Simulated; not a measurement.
Crystal: HgF.

```xyz
4
Lattice="-1.8300 1.8300 5.4500 1.8300 -1.8300 5.4500 1.8300 1.8300 -5.4500" Properties=species:S:1:pos:R:3 pbc="T T T"
Hg    0.0000    0.0000    9.6901
Hg    0.0000    0.0000    1.2099
F     0.0000    0.0000    7.3793
F     0.0000    0.0000    3.5207
```

```yaml
Program: an electronic-structure code
Task: relaxation of cell and atoms
Functional: PBE
Potentials_or_basis: built-in PAW
Cutoff: "420 eV (not typed: the program's choice for these potentials)"
k_mesh: 10 × 10 × 10
Occupations: fermi-dirac, width 0.05 eV
Spin: no spin polarisation
```

At the start: volume 18.25 Å³/atom.

**Question.** How do energy, volume and symmetry change on relaxing?

**Answer.** It ends after 13 steps and the volume is 20.62 Å³/atom (+13.0 %); space group I4/mmm (No. 139, to 0.05 Å).

The path:
```csv
step,energy change (eV),largest force (eV/Å),volume (Å³)
1,0.0000,2.5538,73.01
2,-0.1975,0.6250,79.62
3,-0.2594,0.3557,78.78
4,-0.2631,0.1531,81.14
5,-0.2727,0.0722,79.51
6,-0.2735,0.0014,79.74
7,-0.3018,0.0028,79.74
8,-0.3033,0.0170,81.28
9,-0.3027,0.0016,81.73
10,-0.3018,0.0022,82.14
11,-0.3086,0.0022,82.14
12,-0.3080,0.0003,82.49
13,-0.3088,0.0002,82.49
```

Final structure:
```
Hg F
1.0
    -1.94520    1.94520    5.44997
     1.94520   -1.94520    5.44997
     1.94520    1.94520   -5.44997
Hg F
2 2
Direct
  0.88265 0.88265 0.00000
  0.11735 0.11735 0.00000
  0.68676 0.68676 0.00000
  0.31324 0.31324 0.00000
```

Caveat: the plane-wave basis is chosen anew once the cell has moved, so the energies of steps on either side of that aren't comparable; the pressure holds a Pulay correction of +0.3 GPa for the finite cutoff.

Timing: the PBE cell relaxation behind this (4 atoms in its input) took 1.8 min (wall time) on 2 threads of Arm Neoverse V1, with a peak memory of 0.5 GiB. The command was `dft run input.yaml --threads 2 --pin off --max-ram 5632MiB --backend cpu --events-out ev --progress --plain --runs-dir out`. The host was shared, and the program was a development build.
